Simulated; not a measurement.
## ScAs: the relaxed cell by functional

The starting cell is an entry of the Crystallography Open Database (1977):

```
CELL_PARAMETERS angstrom
0.00000 2.73200 2.73200
2.73200 0.00000 2.73200
2.73200 2.73200 0.00000
ATOMIC_POSITIONS crystal
Sc 0.00000 0.00000 0.00000
As 0.50000 0.50000 0.50000
```

Atoms and cell were relaxed at zero pressure with plane-wave PAW DFT (one set of PAW datasets, made under PBE, for all functionals; 420 eV; 10×10×10 Γ-centred mesh, fermi-dirac occupations of width 0.100 eV; no spin polarisation, no spin-orbit coupling, no dispersion correction), keeping the symmetry (Fm-3m, No. 225).

How do the functionals compare with each other and with the entry?

The relaxed conventional cells:

```json
{"functional": "LDA", "a (Å)": "5.354", "volume (Å³/atom)": "19.18", "formation energy (eV/atom)": "-1.467"}
{"functional": "PBEsol", "a (Å)": "5.410", "volume (Å³/atom)": "19.79", "formation energy (eV/atom)": "-1.422"}
{"functional": "PBE", "a (Å)": "5.483", "volume (Å³/atom)": "20.61", "formation energy (eV/atom)": "-1.381"}
{"functional": "the entry", "a (Å)": "5.464", "volume (Å³/atom)": "20.39", "formation energy (eV/atom)": "–"}
```

LDA gives the smallest volume and PBE the largest, 7.4 % more, the usual order, since LDA overbinds and PBE's gradient terms loosen the lattice. Against the entry's volume: LDA -5.9 %, PBEsol -2.9 %, PBE +1.1 %; PBE comes nearest. The formation energies span 0.09 eV an atom, lowest under LDA.

Caveats: each relaxation keeps the start's symmetry, so a distorted cell may lie lower; computed cells are at 0 K with fixed nuclei, while the entry holds thermal expansion, often some tenths of a per cent in volume and more in soft crystals; formation energies are at zero smearing against the elements' usual phases under the same functional, gases as free molecules, uncorrected.

Cost: 4 timed runs behind this (inputs of 2 atoms) took 5.3 to 9.1 s of wall time each, on 2 threads of Intel Xeon Platinum 8488C (Sapphire Rapids). Launch command: `dft run input.yaml --threads 2 --pin off --max-ram 5632MiB --backend cpu --events-out ev --progress --plain --runs-dir out`. The hosts were shared, so the times are rough. The program was a development build.
